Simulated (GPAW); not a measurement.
# HgSe (F-43m) in GPAW: relaxation of cell and atoms with PBE+D4

Aim: the relaxation of cell and atoms of HgSe with PBE+D4.

All numbers are computed with GPAW 26.7.0; they aren't measurements. Logs are shortened: lines on timing, memory, paths and dates and some standing lists are left out, and cuts for length are marked. The log counts tension as positive stress, the text compression.

### Step 1. Starting point

It takes space group F-43m (No. 216, cubic). The conventional cell has a = 6.078 Å, b = 6.078 Å, c = 6.078 Å, α = 90.00°, β = 90.00°, γ = 90.00°. Hg (site symmetry -43m) is surrounded by 4 Se at 2.63 Å. Around Se (site symmetry -43m) lie 4 Hg at 2.63 Å.

### Step 2. Relaxation of cell and atoms, PBE+D4

Input file run.py:

```python
from ase import Atoms
from ase.calculators.mixing import SumCalculator
from ase.filters import FrechetCellFilter
from ase.io import write
from ase.optimize import FIRE
from dftd4.ase import DFTD4
from gpaw import GPAW, PW

atoms = Atoms(['Hg', 'Se'],
              cell=[[0.0, 3.039, 3.039],
                    [3.039, 0.0, 3.039],
                    [3.039, 3.039, 0.0]],
              scaled_positions=[[0.0, 0.0, 0.0],
                                [0.75, 0.75, 0.75]],
              pbc=True)

calc = GPAW(mode=PW(600),
            xc='PBE',
            kpts={'size': (8, 8, 8), 'gamma': True},
            occupations={'name': 'fermi-dirac', 'width': 0.05},
            nbands=18,
            convergence={'density': 1e-05, 'forces': 0.0001},
            maxiter=150,
            txt='gpaw.txt')
atoms.calc = SumCalculator([calc, DFTD4(method='pbe')])
opt = FIRE(FrechetCellFilter(atoms), trajectory='relax.traj', logfile='-')
done = opt.run(fmax=0.05, steps=40)
calc.write('gs.gpw')
write('result.traj', atoms)
print('Converged:', done)
print('Cell:', atoms.cell.cellpar().round(4))
print('Volume:', round(atoms.get_volume(), 4))
print(atoms.get_scaled_positions().round(5))
```

Potentials or basis: GPAW PAW data sets (gpaw-data 1.2.1), pw.

Started as:

```bash
OMP_NUM_THREADS=1 python run.py
```

gpaw.txt:

```text
__  _  _
 | _ |_)|_||  |
 |__||  | ||/\| - 26.7.0

Input parameters:
  mode=PW(ecut=600.0),
  convergence={'density': 1e-05, 'forces': 0.0001},
  kpts=MonkhorstPack(size=(8, 8, 8), gamma=True),
  maxiter=150,
  nbands=18,
  occupations=Occupations(name='fermi-dirac', width=0.05),
  xc=XC(name='PBE')

Diagonalizing LCAO Hamiltonian
Converting LCAO to pw mode

                     Se

       Hg

Atoms  # Å, Bohr magnetons
|   | symbol |        x |        y |        z |    initial magnetic moments |
|---|--------|----------|----------|----------|-----------------------------|
| 0 |     Hg | 0.000000 | 0.000000 | 0.000000 | ( 0.0000,  0.0000,  0.0000) |
| 1 |     Se | 4.558500 | 4.558500 | 4.558500 | ( 0.0000,  0.0000,  0.0000) |

Unit cell  # Å
| periodic |        x |        y |        z |  lengths |    angles |
|----------|----------|----------|----------|----------|-----------|
|      yes | 0.000000 | 3.039000 | 3.039000 | 4.297795 | 60.000000 |
|      yes | 3.039000 | 0.000000 | 3.039000 | 4.297795 | 60.000000 |
|      yes | 3.039000 | 3.039000 | 0.000000 | 4.297795 | 60.000000 |

Number of symmetries: 24
Symmetry operations  # r_c * U_cc + t_c -> r_c
|    | kind |            matrix            |
|----|------|------------------------------|
|  0 |  E   |  1, 0, 0,  0, 1, 0,  0, 0, 1 |
|  1 |  σ   |  1, 0, 0,  0, 0, 1,  0, 1, 0 |
|  2 |  σ   |  1, 0,-1,  0, 1,-1,  0, 0,-1 |
|  3 |  C3  |  1, 0,-1,  0, 0,-1,  0, 1,-1 |
|  4 |  C3  |  1,-1, 0,  0,-1, 1,  0,-1, 0 |
|  5 |  σ   |  1,-1, 0,  0,-1, 0,  0,-1, 1 |
|  6 |  σ   |  0, 1, 0,  1, 0, 0,  0, 0, 1 |
|  7 |  C3  |  0, 1, 0,  0, 0, 1,  1, 0, 0 |
|  8 |  C2  |  0, 1,-1,  1, 0,-1,  0, 0,-1 |
|  9 |  S4  |  0, 1,-1,  0, 0,-1,  1, 0,-1 |
| 10 |  C3  |  0, 0, 1,  1, 0, 0,  0, 1, 0 |
| 11 |  σ   |  0, 0, 1,  0, 1, 0,  1, 0, 0 |
| 12 |  S4  |  0, 0,-1,  1, 0,-1,  0, 1,-1 |
| 13 |  C3  |  0, 0,-1,  0, 1,-1,  1, 0,-1 |
| 14 |  S4  |  0,-1, 1,  1,-1, 0,  0,-1, 0 |
| 15 |  C2  |  0,-1, 1,  0,-1, 0,  1,-1, 0 |
| 16 |  C3  |  0,-1, 0,  1,-1, 0,  0,-1, 1 |
| 17 |  S4  |  0,-1, 0,  0,-1, 1,  1,-1, 0 |
| 18 |  S4  | -1, 1, 0, -1, 0, 1, -1, 0, 0 |
| 19 |  C3  | -1, 1, 0, -1, 0, 0, -1, 0, 1 |
| 20 |  C3  | -1, 0, 1, -1, 1, 0, -1, 0, 0 |
| 21 |  S4  | -1, 0, 1, -1, 0, 0, -1, 1, 0 |
| 22 |  σ   | -1, 0, 0, -1, 1, 0, -1, 0, 1 |
| 23 |  C2  | -1, 0, 0, -1, 0, 1, -1, 1, 0 |
[... 189 lines left out ...]
Stress tensor  # eV/Ang^3
|         x |         y |         z |
|-----------|-----------|-----------|
| -0.031695 | -0.000000 | -0.000000 |
| -0.000000 | -0.031695 |  0.000000 |
| -0.000000 |  0.000000 | -0.031695 |

Forces  # eV/Ang
|        x |        y |        z |
|----------|----------|----------|
|  0.00000 |  0.00000 | -0.00000 |  # Hg   0
| -0.00000 | -0.00000 | -0.00000 |  # Se   1

Diagonalizing LCAO Hamiltonian
Converting LCAO to pw mode

                     Se

       Hg

Atoms  # Å, Bohr magnetons
|   | symbol |        x |        y |        z |    initial magnetic moments |
|---|--------|----------|----------|----------|-----------------------------|
| 0 |     Hg | 0.000000 | 0.000000 | 0.000000 | ( 0.0000,  0.0000,  0.0000) |
| 1 |     Se | 4.570115 | 4.570115 | 4.570115 | ( 0.0000,  0.0000,  0.0000) |

Unit cell  # Å
| periodic |         x |         y |         z |  lengths |    angles |
|----------|-----------|-----------|-----------|----------|-----------|
|      yes | -0.000000 |  3.046743 |  3.046743 | 4.308746 | 60.000004 |
|      yes |  3.046743 | -0.000000 |  3.046743 | 4.308746 | 60.000004 |
|      yes |  3.046743 |  3.046743 | -0.000000 | 4.308746 | 60.000004 |

Number of symmetries: 6
Symmetry operations  # r_c * U_cc + t_c -> r_c
|   | kind |            matrix            |
|---|------|------------------------------|
| 0 |  E   |  1, 0, 0,  0, 1, 0,  0, 0, 1 |
| 1 |  σ   |  1, 0, 0,  0, 0, 1,  0, 1, 0 |
| 2 |  σ   |  0, 1, 0,  1, 0, 0,  0, 0, 1 |
| 3 |  C3  |  0, 1, 0,  0, 0, 1,  1, 0, 0 |
| 4 |  C3  |  0, 0, 1,  1, 0, 0,  0, 1, 0 |
| 5 |  σ   |  0, 0, 1,  0, 1, 0,  1, 0, 0 |

BZ-sampling:
  Number of BZ points: 512
  Number of IBZ points: 65
[... 200 lines left out ...]
                     Se

       Hg

Atoms  # Å, Bohr magnetons
|   | symbol |        x |        y |        z |    initial magnetic moments |
|---|--------|----------|----------|----------|-----------------------------|
| 0 |     Hg | 0.000000 | 0.000000 | 0.000000 | ( 0.0000,  0.0000,  0.0000) |
| 1 |     Se | 4.591612 | 4.591612 | 4.591612 | ( 0.0000,  0.0000,  0.0000) |

Unit cell  # Å
| periodic |         x |         y |         z |  lengths |    angles |
|----------|-----------|-----------|-----------|----------|-----------|
|      yes | -0.000000 |  3.061075 |  3.061075 | 4.329014 | 60.000000 |
|      yes |  3.061075 | -0.000000 |  3.061075 | 4.329014 | 60.000000 |
|      yes |  3.061075 |  3.061075 | -0.000000 | 4.329014 | 60.000000 |

Number of symmetries: 6
Symmetry operations  # r_c * U_cc + t_c -> r_c
|   | kind |            matrix            |
|---|------|------------------------------|
| 0 |  E   |  1, 0, 0,  0, 1, 0,  0, 0, 1 |
| 1 |  σ   |  1, 0, 0,  0, 0, 1,  0, 1, 0 |
| 2 |  σ   |  0, 1, 0,  1, 0, 0,  0, 0, 1 |
| 3 |  C3  |  0, 1, 0,  0, 0, 1,  1, 0, 0 |
| 4 |  C3  |  0, 0, 1,  1, 0, 0,  0, 1, 0 |
| 5 |  σ   |  0, 0, 1,  0, 1, 0,  1, 0, 0 |

BZ-sampling:
  Number of BZ points: 512
  Number of IBZ points: 65
[... 1552 lines left out ...]
Stress tensor  # eV/Ang^3
|         x |         y |         z |
|-----------|-----------|-----------|
| -0.010579 | -0.000001 | -0.000001 |
| -0.000001 | -0.010579 | -0.000001 |
| -0.000001 | -0.000001 | -0.010579 |

Forces  # eV/Ang
|        x |        y |        z |
|----------|----------|----------|
| -0.00000 | -0.00000 | -0.00000 |  # Hg   0
|  0.00000 |  0.00000 |  0.00000 |  # Se   1

# Writing to gs.gpw (mode='')
```

stdout:

```text
Step          Energy          fmax
FIRE:    0       -5.511827        0.508961
FIRE:    1       -5.519032        0.429601
FIRE:    2       -5.529210        0.287751
FIRE:    3       -5.536643        0.111087
FIRE:    4       -5.537522        0.070729
FIRE:    5       -5.537557        0.068388
FIRE:    6       -5.537626        0.063804
FIRE:    7       -5.537710        0.057102
FIRE:    8       -5.537806        0.048483
Converged: True
Cell: [ 4.3812  4.3812  4.3812 59.9999 59.9999 59.9999]
Volume: 59.4644
[[0.   0.   0.  ]
 [0.75 0.75 0.75]]
```

Wall time 4.6 min (1 thread of Arm Neoverse V1, shared host); peak memory 0.38 GiB.

Results:

* Free energy: -5.5381 eV
* Relaxed volume: 29.73 Å³/atom
* Relaxed cell: a = 4.381 Å, b = 4.381 Å, c = 4.381 Å, α = 60.00°, β = 60.00°, γ = 60.00°
* Space group after relaxing (to 0.05 Å): F-43m (No. 216)
* Energy gained by relaxing: 13.0 meV/atom
* Ionic steps: 9
* Pressure after relaxing: -0.3 GPa
* Band gap on the k mesh: none (metal or under the smearing width)
* Dispersion energy per atom: -0.327 eV

The path:
| step | energy change (eV) | largest force (eV/Å) | pressure (GPa) | volume (Å³) |
| --- | --- | --- | --- | --- |
| 1 | 0.0000 | 0.0000 | 2.91 | 56.13 |
| 2 | -0.0072 | 0.0000 | 2.43 | 56.56 |
| 3 | -0.0174 | 0.0000 | 1.61 | 57.37 |
| 4 | -0.0248 | 0.0000 | 0.61 | 58.43 |
| 5 | -0.0257 | 0.0000 | -0.38 | 59.61 |
| 6 | -0.0257 | 0.0000 | -0.37 | 59.60 |
| 7 | -0.0258 | 0.0000 | -0.34 | 59.57 |
| 8 | -0.0259 | 0.0000 | -0.31 | 59.52 |
| 9 | -0.0260 | 0.0000 | -0.26 | 59.46 |

Final structure:
```cif
data_structure
_symmetry_space_group_name_H-M 'P 1'
_symmetry_Int_Tables_number 1
_cell_length_a 4.3812
_cell_length_b 4.3812
_cell_length_c 4.3812
_cell_angle_alpha 60.000
_cell_angle_beta 60.000
_cell_angle_gamma 60.000
_cell_volume 59.46
loop_
_atom_site_label
_atom_site_type_symbol
_atom_site_fract_x
_atom_site_fract_y
_atom_site_fract_z
_atom_site_occupancy
Hg1 Hg 0.00000 0.00000 0.00000 1
Se1 Se 0.75000 0.75000 0.75000 1
```

Levels at points of the mesh, in eV from the Fermi level:
| k point | band 9 | band 10 | band 11 | band 12 | band 13 | band 14 |
| --- | --- | --- | --- | --- | --- | --- |
| (0.00, 0.00, 0.00) | -6.39 | -0.95 | -0.06 | -0.06 | -0.06 | 5.52 |
| (0.50, 0.00, 0.00) | -6.09 | -5.13 | -0.93 | -0.93 | 1.14 | 6.23 |
| (0.50, 0.50, 0.00) | -6.05 | -4.83 | -2.13 | -2.13 | 2.76 | 3.07 |
| (0.50, 0.50, 0.50) | -6.09 | -5.13 | -0.93 | -0.93 | 1.14 | 6.23 |

Caveat: the real-space grid changes only in steps as the cell moves; pairwise dispersion overbinds metals, which lowers pressure and volume. Zero-point motion and thermal expansion aren't in these numbers.
